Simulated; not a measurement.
# Na$_{2}$S: stiffness from a series of strains

```
CELL_PARAMETERS angstrom
0.00000 3.26300 3.26300
3.26300 0.00000 3.26300
3.26300 3.26300 0.00000
ATOMIC_POSITIONS crystal
Na 0.25000 0.25000 0.25000
Na 0.75000 0.75000 0.75000
S 0.00000 0.00000 0.00000
```

Atom numbers follow the list: Na1, Na2, S3.

The cell is COD entry 1011374, as deposited and not checked against the literature; nothing was relaxed.

The calculation used DFT, PBEsol, all-electron LAPW, scalar-relativistic.

Settings: a Γ-centred 8×8×8 k mesh, Fermi–Dirac smearing of 0.02 eV, basis error target 1 meV/atom, no spin polarisation.

The strain is applied along the Cartesian axes of the cell as listed (the other components stay zero). Fractional coordinates are held (clamped ions).

σ is the change of stress from the unstrained cell, whose pressure is -0.32 GPa (positive in compression); in σ tension is positive, so slopes are stress–strain coefficients at that pressure.

Only quantities that a quadratic follows smoothly over the whole series are listed; rougher ones are left out.

```csv
εzz,σzz (GPa),σxx (GPa)
-0.0200,-1.11,-0.33
-0.0100,-0.55,-0.16
0.0000,0.00,0.00
0.0200,1.05,0.28
```

**Question.** Fit the series and read off the stiffness at zero strain.

**Answer.** Least-squares fits y = p0 + p1 x + p2 x² to the rows give σzz (GPa): p1 = 54, p2 = -73; σxx (GPa): p1 = 15.3, p2 = -61. So C11 = 54 GPa and C12 = 15 GPa, which gives B = (C11 + 2 C12)/3 = 28 GPa.

**Question.** One run, at εzz = 0.0100, is withheld. Predict its row.

**Answer.** The fits give 0.53, 0.15; the run gave 0.53, 0.14.

Timing: 5 timed runs behind this (inputs of 3 atoms) took 6.4 to 13 s of wall time each (median 12 s), on one thread of Arm Neoverse V1 or Intel Xeon 6975P-C (Granite Rapids). Launch command: `dft run input.yaml --threads 1 --pin off --max-ram 4096MiB --backend cpu --events-out ev --progress --plain --runs-dir out`. The hosts were shared, and the program was a development build.
